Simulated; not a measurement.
Take a crystal in which Ga has been replaced by Al on all its sites, with the cell rescaled by a rough guess (in some cases also distorted within its space group) and nothing relaxed:

```xyz
3
Lattice="0.0000 2.9877 2.9877 2.9877 0.0000 2.9877 2.9877 2.9877 0.0000" Properties=species:S:1:pos:R:3 pbc="T T T"
Al    1.4938    1.4938    1.4938
Al    4.4815    4.4815    4.4815
Au    0.0000    0.0000    0.0000
```

Method: DFT PBEsol, scalar-relativistic, plane waves, PAW.

Cutoff 420 eV; k points 12×12×12 on the computed 3-atom cell (Γ-centred); Gaussian smearing, width 0.10 eV; no spin polarisation.

(1) Will this cell want to expand or contract, and how hard?

(2) Is it a metal on this mesh?

(3) What is its energy against the elements in their standard states?

Spin-orbit coupling is left out, which matters for the bands of heavy elements.

## Answers

(1) The pressure is 1.6 GPa (positive in compression), so the cell would expand.

(2) Yes, a band crosses the Fermi level.

(3) -0.448 eV/atom at this unrelaxed geometry, with the elements in the same functional.

Run times: 3 timed runs behind this took 0.42 to 3.7 s of wall time each, on 1 to 4 threads (processor not recorded). Of these: PBEsol single point, 3.7 s on one thread. Launch command of the longest: `dft run input.yaml --threads 1 --pin off --max-ram 1331MiB --backend cpu --events-out ev --progress --plain --runs-dir out`. The program was a development build.
